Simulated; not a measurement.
# ScB₂: strain energy, fitted

ScB₂, P6/mmm, a = 3.143 Å, c = 3.522 Å. The structure is a COD entry; whether it is the stable form wasn't checked. The program: PBE, PAW, 420 eV, Γ-centred 15×15×12 mesh on 3 atoms, Gaussian smearing 0.10 eV; no spin polarisation. Series: shear of c along a, cell held, atoms relaxed; x is the strain in per cent (engineering shear). y is the free energy over the unstrained cell, V0 = 10.045 Å³/atom. Symmetry makes y even in x.

```tsv
x (%)	y (meV/atom)
0.0	0.00
1.5	1.29
3.0	5.15
4.5	11.59
6.0	20.59
9.0	?
```

Problem. Fit y = c2 x² + c4 x⁴ to the other rows, turn c2 into a modulus, and predict the missing energy.

Solution. Least squares on the rows shown. y = 0.57268 x² − 2.0148×10⁻⁵ x⁴. In eV per unit strain² c2 is 5.727; this is the shear stiffness (E = ½ C V0 γ²): 2 × 5.727 × 160.2 / (10.045) = 183 GPa. At x = 9.0 the fit asked for gives 46.25 meV/atom. The run gave 46.25 meV/atom, the same to the digits shown. The form still works here, 50 % of the fitted range beyond its end.

Wall time of the runs with 3 atoms in the input, where recorded: PBE single point, 4.2 s; PBE relaxation (5 runs), 22 to 34 s each. They ran on one thread (processor not recorded). The times give a sense of scale, and aren't a controlled comparison. The program was a development build.
